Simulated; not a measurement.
Input of a run:

File input.yaml:

```yaml
crystal:
  lattice:
    - [3.115202, 0.0, 0.0]
    - [0.0, 3.115202, 0.0]
    - [0.0, 0.0, 3.115202]
  atoms:
    - { symbol: Rh, position: [0.0, 0.0, 0.0] }
    - { symbol: Ti, position: [0.5, 0.5, 0.5] }
hamiltonian:
  xc: lda
  pseudopotentials: { kind: paw }
kpoints:
  mp_grid: { grid: [7, 7, 7] }
scf:
  occupations: { method: fermi_dirac, width: 0.05 }
output:
  forces: true
  stress: true
elastic:
  mode: clamped_ion
  stencil: two_point
```

Potentials or basis: built-in PAW.

Run with:

```bash
$ dft run input.yaml --threads 2 --pin off --max-ram 5632MiB --backend cpu --events-out ev --progress --plain --runs-dir out
```

Problem. Estimate the clamped-ion elastic constants C11, C12, C44.

Solution. 42, 216, 46 GPa.

Problem. What does it give for the Voigt bulk modulus?

Solution. 158 GPa.

Problem. What does it give for the pressure?

Solution. -13.4 GPa.

Problem. What does it give for the band gap on the k mesh?

Solution. None (metal or under the smearing width).

Elastic tensor in Voigt notation (GPa, ions clamped, in the Cartesian axes of the cell as first typed):
```
 42 216 216   0   0   0
216  42 216   0   0   0
216 216  42   0   0   0
  0   0   0  46   0   0
  0   0   0   0  46   0
  0   0   0   0   0  46
```

Caveat: the cell is more than 3 GPa from zero pressure, which shifts response properties; the elastic tensor has a negative eigenvalue, so either the cell is unstable as it stands or the mesh is too thin; the PAW data sets come from PBE, with cores solved anew for the run's functional, which leaves a small shift of forces and pressure.

Cost: the LDA elastic-constant run behind this (2 atoms in its input) took 4.8 s of wall time on 2 threads of Arm Neoverse V1, with a peak memory of 0.34 GiB. The host was shared with other jobs. The program was a development build.
